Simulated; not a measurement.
The system is NiS2 (Vaesite).

```xyz
12
Lattice="5.6873 0.0000 0.0000 0.0000 5.6873 0.0000 0.0000 0.0000 5.6873" Properties=species:S:1:pos:R:3 pbc="T T T"
Ni    0.0000    2.8436    2.8436
Ni    2.8436    2.8436    0.0000
Ni    2.8436    0.0000    2.8436
Ni    0.0000    0.0000    0.0000
S     2.2493    0.5943    5.0930
S     0.5943    5.0930    2.2493
S     5.0930    2.2493    0.5943
S     3.4380    3.4380    3.4380
S     3.4380    5.0930    0.5943
S     5.0930    0.5943    3.4380
S     0.5943    3.4380    5.0930
S     2.2493    2.2493    2.2493
```

- Program: an electronic-structure code
- Task: single point
- Functional: PBEsol
- Potentials or basis: built-in PAW
- Cutoff: 420 eV (not typed: the program's choice for these potentials)
- k mesh: 5 × 5 × 5
- Occupations: fermi-dirac, width 0.05 eV
- Spin: collinear spin, ferromagnetic start
- Starting moments: [1.0, 1.0, 1.0, 1.0, 0.0, 0.0, 0.0, 0.0, 0.0, 0.0, 0.0, 0.0] μB

On this cell: pressure -7.9 GPa; largest force 0.481 eV/Å; net moment -0.37 μB per cell; site moments Ni -0.29, +0.59; S +0.00, -0.03 μB; band gap on the k mesh none (metal or under the smearing width).

The same run follows on a disturbed copy (atoms moved at random, drawn with an rms of 0.05 Å):

```
CELL_PARAMETERS angstrom
5.68730 0.00000 0.00000
0.00000 5.68730 0.00000
0.00000 0.00000 5.68730
ATOMIC_POSITIONS crystal
Ni 0.00119 0.49829 0.50418
Ni 0.49222 0.49680 0.00356
Ni 0.49847 0.00106 0.49338
Ni 0.99742 0.99888 0.00246
S 0.39417 0.10896 0.89587
S 0.11182 0.89623 0.39469
S 0.89059 0.40783 0.11031
S 0.60210 0.60563 0.60538
S 0.60943 0.89497 0.10379
S 0.89089 0.10883 0.60115
S 0.10500 0.60600 0.89489
S 0.39883 0.39396 0.40206
```

Problem. What changes?

Solution. The energy (extrapolated to zero smearing) moves by +1.9 meV/atom; pressure -7.8 GPa; largest force 0.915 eV/Å; net moment 0.05 μB per cell; site moments Ni -0.50, -0.48, +0.42, +0.60; S +0.02, -0.01, -0.02 μB; band gap on the k mesh none (metal or under the smearing width).

Forces on the atoms (eV/Å):
```
Ni  -0.049  0.080 -0.074
Ni   0.178  0.121 -0.048
Ni   0.098 -0.002  0.154
Ni   0.082  0.097 -0.064
S   -0.125  0.029 -0.103
S   -0.126 -0.040 -0.092
S   -0.151 -0.593  0.155
S    0.480  0.427  0.490
S   -0.063 -0.036  0.129
S    0.083 -0.040  0.237
S    0.191  0.287 -0.175
S   -0.597 -0.330 -0.610
```

Stress tensor (GPa, compression positive):
```
-8.40  0.43  0.18
 0.43 -7.13  0.06
 0.18  0.06 -7.97
```

Caveats: the PAW data sets come from PBE, with cores solved anew for the run's functional, which leaves a small shift of forces and pressure; the starting moments weren't kept.

Of two timed runs behind this (PBEsol single point; inputs of 12 atoms), the shorter took 99 s of wall time and the longer 10 min, on 4 threads of Intel Xeon Platinum 8259CL (Skylake/Cascade Lake). Launch command: `dft run input.yaml --threads 4 --pin off --max-ram 11264MiB --backend cpu --events-out ev --progress --plain --runs-dir out`. The hosts were shared with other jobs. The program was a development build.
